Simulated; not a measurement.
**Settings compared: Bi$_{2}$TeSe$_{2}$**

Launch command:

```bash
dft run input.yaml --threads 1 --pin off --max-ram 2560MiB --backend cpu --events-out ev --progress --plain --runs-dir out
```

input.yaml:

```yaml
crystal:
  lattice:
    - [4.142666, 0.0, 0.0]
    - [-2.071333, 3.587659, 0.0]
    - [-2.071333, 1.195886, 9.618679]
  atoms:
    - { symbol: Bi, position: [0.39806, 0.60194, 0.19418] }
    - { symbol: Bi, position: [0.60194, 0.39806, 0.80582] }
    - { symbol: Se, position: [0.2116, 0.7884, 0.6348] }
    - { symbol: Se, position: [0.7884, 0.2116, 0.3652] }
    - { symbol: Te, position: [0.0, 0.0, 0.0] }
  symmetry: { tolerance: 0.0003 }
kpoints:
  mp_grid: { grid: [5, 5, 5], shift: [0, 0, 0] }
magnetization:
  spin_polarized: false
scf:
  occupations: { method: gaussian, width: 0.0472 }
hamiltonian:
  pseudopotentials: { kind: paw }
  xc: r2scan
basis:
  ecutwfc: 500
output:
  forces: true
  stress: true
  eigenvalues: true
relax:
  max_steps: 40
  cell: {}
```

Origin of the cell: a database entry, scaled a little.

Output of this run (shortened):

```
SCF iter   1: F=—  HF=-42774.275503 eV  Δρ=4.80e-3  dr2=1.34e-1  dr2_τ=8.15e-3  defer=4
SCF iter   2: F=—  HF=-42774.296205 eV  Δρ=2.35e-3  dr2=2.35e-2  dr2_τ=1.23e-3  defer=34
SCF iter   3: F=—  HF=-42774.295020 eV  Δρ=1.43e-3  dr2=2.87e-3  dr2_τ=4.93e-5  defer=34
SCF iter   4: F=—  HF=-42774.295599 eV  Δρ=2.36e-4  dr2=8.82e-5  dr2_τ=6.19e-6  defer=34
SCF iter   5: F=—  HF=-42774.295731 eV  Δρ=8.80e-5  dr2=9.88e-6  dr2_τ=2.23e-7  defer=34
SCF iter   6: F=—  HF=-42774.295736 eV  Δρ=2.00e-5  dr2=6.85e-7  dr2_τ=2.28e-8  defer=34
SCF iter   7: F=-42774.295736 eV  HF=-42774.295736 eV  Δρ=5.63e-6  dr2=7.75e-8  dr2_τ=9.82e-10
relax step   1: F+E_penalty+E_count = -42774.295736 eV  Δ(F+E_penalty+E_count) = +0.000e0 eV  max|allowed force component| = 2.089e0 eV/Å  Δτ_max = 0.0000 Å  P = +6.018 GPa  Ω = 142.957 Å³  ( […]
relax step   2: F+E_penalty+E_count = -42774.858712 eV  Δ(F+E_penalty+E_count) = -5.630e-1 eV  max|allowed force component| = 2.839e-1 eV/Å  Δτ_max = 0.1986 Å  P = +1.846 GPa  Ω = 152.623 Å³ […]
relax step   3: F+E_penalty+E_count = -42774.896426 eV  Δ(F+E_penalty+E_count) = -3.771e-2 eV  max|allowed force component| = 3.311e-2 eV/Å  Δτ_max = 0.0658 Å  P = -0.026 GPa  Ω = 159.521 Å³ […]
relax step   4: F+E_penalty+E_count = -42774.899605 eV  Δ(F+E_penalty+E_count) = -3.179e-3 eV  max|allowed force component| = 4.193e-2 eV/Å  Δτ_max = 0.0072 Å  P = -0.123 GPa  Ω = 159.587 Å³ […]
relax step   5: F+E_penalty+E_count = -42774.900772 eV  Δ(F+E_penalty+E_count) = -1.167e-3 eV  max|allowed force component| = 2.131e-2 eV/Å  Δτ_max = 0.0243 Å  P = -0.001 GPa  Ω = 160.229 Å³ […]
relax step   6: F+E_penalty+E_count = -42774.900892 eV  Δ(F+E_penalty+E_count) = -1.193e-4 eV  max|allowed force component| = 3.165e-3 eV/Å  Δτ_max = 0.0083 Å  P = +0.003 GPa  Ω = 160.521 Å³ […]
relax step   7: F+E_penalty+E_count = -42774.903739 eV  Δ(F+E_penalty+E_count) = -2.848e-3 eV  max|allowed force component| = 3.132e-3 eV/Å  Δτ_max = 0.0000 Å  P = +0.016 GPa  Ω = 160.521 Å³  stress off target by 2.52e-2 GPa […]
SCF 7 converged in 8 iterations: F = -42774.903739 eV  dr2 = 2.87e-11
basis re-selected at this cell: Δ(F+E_penalty+E_count) = -2.848e-3 eV, ΔP = +0.013 GPa vs the last step (what re-selecting the basis moved, of the pressure what is left beyond the Pulay corre […]
SCF converged after 8 iterations
Free energy (F): -42774.903739 eV
Harris-Foulkes:  -42774.903739 eV  (|F-HF|=1.46e-11)
Internal energy: -42774.903739 eV  (E = F + TS)
E sigma→0 (E₀):  -42774.903739 eV
Fermi energy:    8.261772 eV
--- Per-component energies (eV) ---
  E_band       = -1350.013432
  E_kinetic    = 1015.861815
  E_local      = -9658.071460  (includes V_loc(G=0)·N_el)
  E_nonlocal   = -374.104632
  E_hartree    = 4416.624486
  E_xc         = -593.700597
  E_vxc        = -636.019982  (∫ρ·V_xc dr)
  E_paw        = -29913.501883  (= ΣΔE_a)
  E_vpaw       = -569.671790  (= ΣTr[D̂ρ^β])
  E_aug_tail   = -0.001029  (compensation charges beyond the density's cutoff)
  E_vtau       = 38.744535  (kinetic-family band-sum trace: ∫τ·v_τ [+ j·A + Jᵃ·Aᵃ] dr)
  E_ewald      = -7666.516848
  E_core_change = -1.493591  (= ΣΔE_core)
  E_smearing   = -0.000000  (= −TS)
  Σ components = -42774.903739   (vs F -42774.903739, Δ=0.00e0)
--- Forces (eV/Å), atoms counted from 1 ---
  atom   1  Bi     0.000000    -0.000000     0.003132
  atom   2  Bi    -0.000000     0.000000    -0.003132
  atom   3  Se     0.000000    -0.000000     0.002840
  atom   4  Se    -0.000000     0.000000    -0.002840
  atom   5  Te    -0.000000    -0.000000     0.000000
  max |Σ_I F_I| component: 4.63e-18 eV/Å
--- Stress (GPa, compression-positive) ---
        0.012029       0.000000       0.000000
        0.000000       0.012029      -0.000000
        0.000000      -0.000000       0.025247
  P = ⅓ Tr σ = 0.0164 GPa (0.164 kbar)
--- Relaxed structure (6 steps of the walk, 6 accepted, 1 SCFs on fresh bases) ---
  F+E_penalty+E_count = -42774.903739 eV   max|allowed force component| = 3.132e-3 eV/Å   (the final SCF, on the basis selected at the relaxed cell)
  cell:  # Å, volume = 160.5208 Å³
    - [4.250016, 2.828e-18, 9.184e-18]
    - [-2.125008, 3.680622, 6.377e-8]
    - [-2.125008, 1.226874, 10.261705]
  atoms:
    - { symbol: Bi, position: [0.402335, 0.597665, 0.207005] }
    - { symbol: Bi, position: [0.597665, 0.402335, 0.792995] }
    - { symbol: Se, position: [0.215502, 0.784498, 0.646506] }
    - { symbol: Se, position: [0.784498, 0.215502, 0.353494] }
    - { symbol: Te, position: [0.0, 0.0, 1.803e-19] }
```

The same input was run again with these changes:

1. `magnetization` { spin_polarized: false } → { spin_polarized: true } (starts: ferro); `hamiltonian.dispersion` default → d4; typed moments: Bi1 3, Bi2 3, Se3 1, Se4 2, Te5 2
2. `kpoints.mp_grid.grid` [5, 5, 5] → [2, 2, 2]; `scf.occupations.width` 0.0472 → default; `scf.occupations.method` gaussian → tetrahedron_uncorrected; `scf.lower_state_search` default → "off"
3. `basis.ecutwfc` 500 → "500 eV"; `hamiltonian.dispersion` default → d3bjatm
4. `scf.max_iter` default → 3

| run | end | SCF iterations | volume (Å³/atom) | max force component (eV/Å) | moment (μB) | ΔE(σ→0) (meV/atom) |
| --- | --- | --- | --- | --- | --- | --- |
| base | converged | 52 | 32.10 | 0.003 | – | 0 |
| 1 | converged | 76 | 31.12 | 0.009 | 0.00 | – |
| 2 | converged | 55 | 34.58 | 0.006 | – | 79.00 |
| 3 | converged | 43 | 31.05 | 0.008 | – | – |
| 4 | SCF not converged | 3 | – | – | – | – |

Energies are compared only where functional, datasets, charge and starting cell are the same.

Run 2 relaxed to another structure than the base run, so its differences aren't those of the setting alone.

Not properties of the system: run 2 (too coarse or loose: `kpoints.mp_grid.grid` = [2, 2, 2]).

Caveats of the base run: no spin-orbit coupling, though heavy elements are present; the database entry stands far from equilibrium and may be faulty; the relaxation held the start's symmetry, so the end may be a saddle point.

Run 1: a starting moment was lost.
Run 2: forces and stress under tetrahedra may miss the slope of the energy.

Time of the base run: 2.4 min on 1 thread of Arm Neoverse V1, with other jobs on the host, peak memory 0.85 GiB, from the program's own first density.
